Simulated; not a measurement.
Crystal: MnSe.

```
Se Mn
1.0
     0.00000    2.91000    2.91000
     2.91000    0.00000    2.91000
     2.91000    2.91000    0.00000
Se Mn
1 1
Direct
  0.75000 0.75000 0.75000
  0.00000 0.00000 0.00000
```

Base run:

```yaml
Program: an electronic-structure code
Functional: PBEsol
Potentials_or_basis: built-in PAW
Cutoff: "420 eV (not typed: the program's choice for these potentials)"
k_mesh: 8 × 8 × 8
Occupations: fermi-dirac, width 0.05 eV
Spin: no spin polarisation
```

Its results: band gap on the k mesh none (metal or under the smearing width); pressure -18.2 GPa.

**Question.** The run is repeated on the same cell with these changes: spin from no spin polarisation to collinear spin, random start. What comes out?

**Answer.** Band gap on the k mesh none (metal or under the smearing width); pressure -0.3 GPa; net moment 4.87 μB per cell; site moments Se +0.08; Mn +4.18 μB.

Caveats: semilocal functionals often make such compounds metallic where correlation or magnetic order opens a gap, which also shifts bond lengths; the PAW data sets come from PBE, with cores solved anew for the run's functional, which leaves a small shift of forces and pressure; a cell with one magnetic atom can't hold antiferromagnetic order, which such compounds often take (some runs).

Cost: of two timed runs behind this (PBEsol single point; inputs of 2 atoms), the shorter took 2.9 s of wall time and the longer 7.1 s, on 2 threads of Arm Neoverse N1. Launch command: `dft run input.yaml --threads 2 --pin off --max-ram 5632MiB --backend cpu --events-out ev --progress --plain --runs-dir out`. The hosts were shared with other jobs. The program was a development build.
